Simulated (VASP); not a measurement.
The system is RbCl.

```
CELL_PARAMETERS angstrom
3.74000 0.00000 0.00000
0.00000 3.74000 0.00000
0.00000 0.00000 3.74000
ATOMIC_POSITIONS crystal
Rb 0.00000 0.00000 0.00000
Cl 0.50000 0.50000 0.50000
```

Measurements of this composition are mostly on another form, of space group No. 225.

- Program: VASP 6.6.1
- Task: relaxation of cell and atoms
- Functional: PBEsol
- Potentials or basis: VASP PAW PBE potentials, release 64 (Rb_sv, Cl)
- Cutoff: 600 eV
- k mesh: 6 × 6 × 6
- Occupations: gaussian, width 0.02 eV
- Spin: no spin polarisation

At the start: pressure 3.2 GPa; volume 26.16 Å³/atom.

Task: How do energy, volume and symmetry change on relaxing?

Result: Over 4 steps the energy falls by 29.4 meV/atom and the volume is 29.46 Å³/atom (+12.6 %); space group Pm-3m (No. 221, to 0.05 Å).

The path:
```
step  energy change (eV)  largest force (eV/Å)  pressure (GPa)  volume (Å³)
   1              0.0000                0.0000            3.24        52.31
   2             -0.0517                0.0000            0.97        56.42
   3             -0.0586                0.0000           -0.16        59.35
   4             -0.0588                0.0000           -0.01        58.91
```

Final structure:
```
Rb Cl
1.0
     3.89109    0.00000    0.00000
     0.00000    3.89109    0.00000
     0.00000    0.00000    3.89109
Rb Cl
1 1
Cartesian
  0.0000 0.0000 0.0000
  1.9455 1.9455 1.9455
```

Caveat: the PAW data sets were made with another functional, which shifts forces and pressure a little; the volume moved by +13 % from the deposited cell, more than functionals usually miss.

Run time: the PBEsol cell relaxation behind this (2 atoms in its input) took 43 s of wall time on one MPI rank of Intel Xeon Platinum 8375C (Ice Lake). Command: `mpirun -np 1 vasp_std > vasp.out`. The host was shared, so the time is rough.
